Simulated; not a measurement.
Crystal: LaP.

```
La P
1.0
     0.00000    3.01250    3.01250
     3.01250    0.00000    3.01250
     3.01250    3.01250    0.00000
La P
1 1
Direct
  0.00000 0.00000 0.00000
  0.50000 0.50000 0.50000
```

Base run:

| Quantity | Value |
| --- | --- |
| Program | unnamed code |
| Functional | PBEsol |
| Potentials or basis | all-electron LAPW, scalar-relativistic |
| Cutoff | 152 eV |
| Density cutoff | 608 eV |
| Basis error allowed | 0.001 eV/atom |
| k mesh | 8 × 8 × 8 |
| Occupations | fermi-dirac, width 0.05 eV |
| Spin | no spin polarisation |
| Hubbard terms | La f U = 8 eV |

Its results: pressure -0.8 GPa.

**Question.** The run is repeated on the same cell with these changes: hubbard terms from La f U = 8 eV to none. What comes out?

**Answer.** Pressure -1.7 GPa.

Caveats: U is the effective U less J, on atomic orbitals that reach past the spheres (some runs); U without spin polarisation on a metal has little footing (some runs); the U is typed as a test and isn't derived for this compound (some runs).

Not every run made on this cell is shown here.

Run times: of two timed runs behind this (inputs of 2 atoms), the shorter took 3.8 s of wall time and the longer 5.1 s, on 2 threads of AMD EPYC 7R43 (Zen 3) or Arm Neoverse V2. Among them: PBEsol band structure, 5.1 s. The hosts were shared with other jobs. The program was a development build.
